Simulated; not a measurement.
# Li3BrO (Pm-3m): cell relaxations under several functionals

A script is to give cell relaxations under several functionals; the system is Li3BrO (Pm-3m).

All numbers are computed with the Python package of the program. The levels of theory stand in the script.

## Step 1: Starting point

The structure is cubic, space group Pm-3m (No. 221). Conventional cell: a = 4.056 Å, b = 4.056 Å, c = 4.056 Å, α = 90.00°, β = 90.00°, γ = 90.00°. Around Li (site symmetry 4/mmm) lie 2 O at 2.03 Å and 8 Li at 2.87 Å and 4 Br at 2.87 Å. Around Br (site symmetry m-3m) lie 12 Li at 2.87 Å. O (site symmetry m-3m) has 6 Li at 2.03 Å in its first shell of neighbours.

The script holds or builds the structure itself.

## Step 2: Script

Contents of lattice.py:

```python
# -*- coding: utf-8 -*-
"""How the lattice of Li3BrO depends on the functional."""

import dft
import numpy as np

MESH = (4, 4, 4)
OCCUPATIONS = "Fixed"

def edges_and_angles(cell):
    cell = np.asarray(cell)
    a, b, c = np.linalg.norm(cell, axis=1)
    cosines = cell[1] @ cell[2] / (b * c), cell[0] @ cell[2] / (a * c), cell[0] @ cell[1] / (a * b)
    return (a, b, c, *np.degrees(np.arccos(cosines)))

vectors = np.array([
    [4.056, 0.0, 0.0],
    [0.0, 4.056, 0.0],
    [0.0, 0.0, 4.056],
])
crystal = (
    dft.Lattice.of(vectors)
    .atom("Li", (0.5, 0.0, 0.0))
    .atom("Li", (0.0, 0.5, 0.0))
    .atom("Li", (0.0, 0.0, 0.5))
    .atom("Br", (0.5, 0.5, 0.5))
    .atom("O", (0.0, 0.0, 0.0))
)

base = (
    crystal.calculation()
    .kpoints(*MESH)
    .occupations(OCCUPATIONS)
    .relax(cell=True)
)

levels = [("lda", "none"), ("pbesol", "none"), ("blyp", "d3bj")]
print("level            a       b       c    alpha   beta  gamma  V/atom  steps")
for name, dispersion in levels:
    seen = []
    run = base.functional(name, dispersion=dispersion).session().plan()
    result = run.execute(on_event=lambda e: seen.append(e) if e["event"] == "relax_step" else None)
    cell = result.lattice.cell_ang
    label = name if dispersion == "none" else f"{name}+{dispersion}"
    print("{:13s} {:7.4f} {:7.4f} {:7.4f} {:6.2f} {:6.2f} {:6.2f}".format(label, *edges_and_angles(cell)), f"{abs(np.linalg.det(cell)) / len(result.lattice.sites):7.3f} {len(seen):5d}")
```

## Step 3: Running it

Started as:

```sh
python lattice.py
```

Standard output:

```text
level            a       b       c    alpha   beta  gamma  V/atom  steps
DeckWarning: basis.ecutwfc = 420 eV, auto-derived from the records' recommended cutoffs: set by Li (normal level)
lda            3.8675  3.8675  3.8675  90.00  90.00  90.00  11.570     7
pbesol         3.9371  3.9371  3.9371  90.00  90.00  90.00  12.205     7
blyp+d3bj      3.8401  3.8401  3.8401  90.00  90.00  90.00  11.326     8
```

(Warnings from the package without file and line.)

It took 19 s on 1 thread of Arm Neoverse V1, shared host; peak memory 0.39 GiB.

## Step 4: Run by run

The 3 runs, in the order started:

| run | functional | dispersion | energy (eV/atom) | final volume (Å³/atom) | gap on the mesh (eV) | SCF cycles in all | CPU time (s) |
| --- | --- | --- | --- | --- | --- | --- | --- |
| 1 | lda | none | -772.0910 | 11.57 | 4.30 | 39 | 5.2 |
| 2 | pbesol | none | -782.4742 | 12.21 | 4.32 | 40 | 5.8 |
| 3 | blyp | d3bj | -797.6864 | 11.33 | 4.75 | 44 | 6.7 |

Totals under unlike functionals or potentials can't be compared directly.

## Step 5: Path of the relaxation of run 1

Relaxation path:

```csv
step,energy from step 1 (eV/cell),largest force component (eV/Å),pressure (GPa),volume (Å³)
1,0.0000,0.0000,-6.32,66.73
2,-0.1761,0.0000,-2.62,60.95
3,-0.2059,0.0000,0.66,57.43
4,-0.2060,0.0000,0.00,58.07
5,-0.1973,0.0000,-0.23,58.07
6,-0.1979,0.0000,0.00,57.85
7,-0.1977,0.0000,-0.01,57.85
```

Step 1 is the start. Steps 5, 7 each repeat the geometry before them on a plane-wave basis chosen anew, so the energy can jump there without any move.

|  | before | after | change |
| --- | --- | --- | --- |
| a (Å) | 4.056 | 3.867 | -4.6 % |
| b (Å) | 4.056 | 3.867 | -4.6 % |
| c (Å) | 4.056 | 3.867 | -4.6 % |
| volume (Å³/atom) | 13.35 | 11.57 | -13.3 % |
| shortest distance (Å) | 2.028 | 1.934 | -4.6 % |
| space group (0.01 Å) | Pm-3m | Pm-3m | same |

The run keeps the 48 symmetry operations of the start, so it could not have lowered the symmetry.

## Step 6: Path of the relaxation of run 3

Relaxation path:

| step | E - E(step 1) (eV/cell) | largest force component (eV/Å) | pressure (GPa) | volume (Å³) |
| --- | --- | --- | --- | --- |
| 1 | 0.0000 | 0.0000 | -7.16 | 66.73 |
| 2 | -0.2267 | 0.0000 | -3.13 | 60.21 |
| 3 | -0.2657 | 0.0000 | 0.98 | 55.97 |
| 4 | -0.2667 | 0.0000 | -0.08 | 56.93 |
| 5 | -0.2668 | 0.0000 | 0.00 | 56.85 |
| 6 | -0.2590 | 0.0000 | -0.24 | 56.85 |
| 7 | -0.2595 | 0.0000 | 0.01 | 56.63 |
| 8 | -0.2591 | 0.0000 | 0.00 | 56.63 |

Step 1 is the start. Steps 6, 8 each repeat the geometry before them on a plane-wave basis chosen anew, so the energy can jump there without any move.

|  | before | after | change |
| --- | --- | --- | --- |
| a (Å) | 4.056 | 3.840 | -5.3 % |
| b (Å) | 4.056 | 3.840 | -5.3 % |
| c (Å) | 4.056 | 3.840 | -5.3 % |
| volume (Å³/atom) | 13.35 | 11.33 | -15.1 % |
| shortest distance (Å) | 2.028 | 1.920 | -5.3 % |
| space group (0.01 Å) | Pm-3m | Pm-3m | same |

The run keeps the 48 symmetry operations of the start, so it could not have lowered the symmetry.

## Step 7: Summary of results

| quantity | value |
| --- | --- |
| runs compared | 3 |
| relaxed volume | 11.33 (blyp d3bj) to 12.21 Å³/atom (pbesol) |
| gap on the mesh | 4.30 (lda) to 4.75 eV (blyp) |

From smallest to largest: BLYP+D3BJ (11.33 Å³ an atom, -15.1 % against the start), LDA (11.57 Å³ an atom, -13.3 % against the start) and PBEsol (12.21 Å³ an atom, -8.5 % against the start). The spread is 7.8 % in volume. In run 1, over 4 moves the cell shrank by 13.3 % in volume, and the space group stayed Pm-3m. In run 3, the volume shrank by 15.1 % over 5 moves, and the space group stayed Pm-3m. Forces vanish by symmetry, so the ions can't move, and the end may be a saddle.
